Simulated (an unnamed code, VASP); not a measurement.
**GaP: VASP beside the unnamed code**

```xyz
4
Lattice="3.8417 0.0000 0.0000 -1.9209 3.3270 0.0000 0.0000 0.0000 6.3329" Properties=species:S:1:pos:R:3 pbc="T T T"
Ga    0.0000    2.2180    0.0003
Ga    1.9209    1.1090    3.1668
P     0.0000    2.2180    2.3682
P     1.9209    1.1090    5.5346
```

Measurements of this composition are mostly on another form, of space group No. 216.

Alike in both runs: task single point; functional PBE; k mesh 8 × 8 × 4; occupations gaussian, width 0.028 eV; no spin polarisation.

```csv
,VASP,unnamed code
version,VASP 6.6.1,unnamed code
potentials or method,"VASP PAW PBE potentials, release 64 (Ga_d, P)",unnamed-code PAW
plane-wave cutoff (eV),520,420
valence electrons in the cell,36,36
```

The unnamed code gave:

```
gap on the k mesh at the Fermi level (eV) : 1.37
least direct gap on the mesh (eV)         : 1.37
pressure (GPa)                            : 2.5
```

Q: Estimate VASP's values.

A: gap on the k mesh at the Fermi level (eV): 1.37; least direct gap on the mesh (eV): 1.37; pressure (GPa): 2.4.

With one functional, cell and mesh, what is left measures potentials, basis and numerics.

A k mesh can miss the band edges. Expect the measured gap to be larger: semilocal functionals such as PBE lack the derivative discontinuity.

Cost of the runs:

- unnamed code: 3.2 s of wall time on 2 threads of an Intel Xeon at 2.7 GHz, started by `dft run input.yaml --threads 2 --pin off --max-ram 5632MiB --backend cpu --events-out ev --progress --plain --runs-dir out`.

Each time is that of a single run on a shared host, so it is rough. A time includes anything else that the run computed. The unnamed code was a development build. These times show the scale of the cost.
